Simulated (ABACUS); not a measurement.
SiO2:

```
CELL_PARAMETERS angstrom
3.97557 2.29530 2.61654
-3.97557 2.29530 2.61654
0.00000 -4.59060 2.61654
ATOMIC_POSITIONS crystal
Si 0.28433 0.50000 0.71567
Si 0.50000 0.71567 0.28433
Si 0.71567 0.28433 0.50000
O 0.33352 0.66648 0.00000
O 0.66648 0.00000 0.33352
O 0.00000 0.33352 0.66648
O 0.69051 0.50000 0.30949
O 0.50000 0.30949 0.69051
O 0.30949 0.69051 0.50000
```

The cell comes from a database or a generator and needn't be the stable form of this composition.

```yaml
Program: ABACUS 3.10.1
Task: relaxation of cell and atoms
Functional: WC
Potentials_or_basis: SG15 ONCV 1.2 PBE
Cutoff: 1361 eV
Density_cutoff: 5442 eV
Basis: DZP LCAO (the cutoffs set its grid)
k_mesh: 4 × 4 × 4
Occupations: fermi-dirac, width 0.05 eV
Spin: no spin polarisation
```

At the start: pressure 9.5 GPa; volume 15.92 Å³/atom.

Q: Where does the relaxation end?

A: Over 37 steps the energy falls by 35.0 meV/atom and the volume is 16.49 Å³/atom (+3.6 %); space group R32 (No. 155, to 0.05 Å).

Step by step:
```
step  energy change (eV)  largest force (eV/Å)  pressure (GPa)  volume (Å³)
   1              0.0000                1.2776            9.45       143.26
   2              0.3383                1.3695          -11.22       164.41
   3             -0.3023                0.0924           -0.53       151.36
   4             -0.3023                0.0924           -0.53       151.36
   5             -0.3058                0.1395           -0.47       150.88
   6             -0.3058                0.1533           -0.46       150.84
   7             -0.3083                0.0793           -0.03       150.15
   8             -0.3083                0.0814            0.03       150.04
   9             -0.3092                0.0748            0.06       149.90
  10             -0.3114                0.0722            0.12       149.46
  11             -0.3120                0.0530           -0.02       149.54
  12             -0.3122                0.0502           -0.10       149.59
  13             -0.3125                0.0450           -0.08       149.52
  14             -0.3131                0.0720           -0.02       149.29
  15             -0.3134                0.0499           -0.05       149.27
  16             -0.3134                0.0371           -0.05       149.27
  17             -0.3136                0.0356           -0.07       149.23
  18             -0.3141                0.0315           -0.13       149.10
  19             -0.3142                0.0243           -0.10       149.04
  20             -0.3143                0.0370            0.00       148.89
  21             -0.3144                0.0315           -0.02       148.89
  22             -0.3145                0.0609           -0.07       148.89
  23             -0.3146                0.0572           -0.08       148.88
  24             -0.3148                0.0460           -0.11       148.82
  25             -0.3148                0.0236           -0.08       148.78
  26             -0.3149                0.0302           -0.04       148.73
  27             -0.3149                0.0301           -0.02       148.69
  28             -0.3150                0.0294            0.03       148.59
  29             -0.3151                0.0251           -0.01       148.59
  30             -0.3152                0.0152           -0.13       148.62
  31             -0.3152                0.0138           -0.12       148.60
  32             -0.3152                0.0175           -0.07       148.54
  33             -0.3152                0.0178           -0.06       148.53
  34             -0.3153                0.0188           -0.04       148.50
  35             -0.3153                0.0192           -0.04       148.49
  36             -0.3153                0.0204           -0.02       148.44
  37             -0.3154                0.0193           -0.02       148.43
```

Final structure:
```
Si O
1.0
     4.01734    2.31941    2.65502
    -4.01734    2.31941    2.65502
     0.00000   -4.63882    2.65502
Si O
3 6
Direct
  0.28407 0.50000 0.71593
  0.50000 0.71593 0.28407
  0.71593 0.28407 0.50000
  0.32577 0.67423 0.00000
  0.67423 0.00000 0.32577
  0.00000 0.32577 0.67423
  0.69603 0.50000 0.30397
  0.50000 0.30397 0.69603
  0.30397 0.69603 0.50000
```

Caveat: the atomic orbitals were generated for these runs and aren't a published set; the potentials were made for another functional, which shifts forces and pressure; the basis of atomic orbitals isn't converged, which shifts pressures, moduli and gaps.

Run time: the WC cell relaxation behind this (9 atoms in its input) needed 2.7 min (wall time) on 4 MPI ranks of Intel Xeon Platinum 8488C (Sapphire Rapids). Launch command: `OMP_NUM_THREADS=1 mpirun -np 4 abacus > log`. The host was shared with other jobs, which can slow a run.
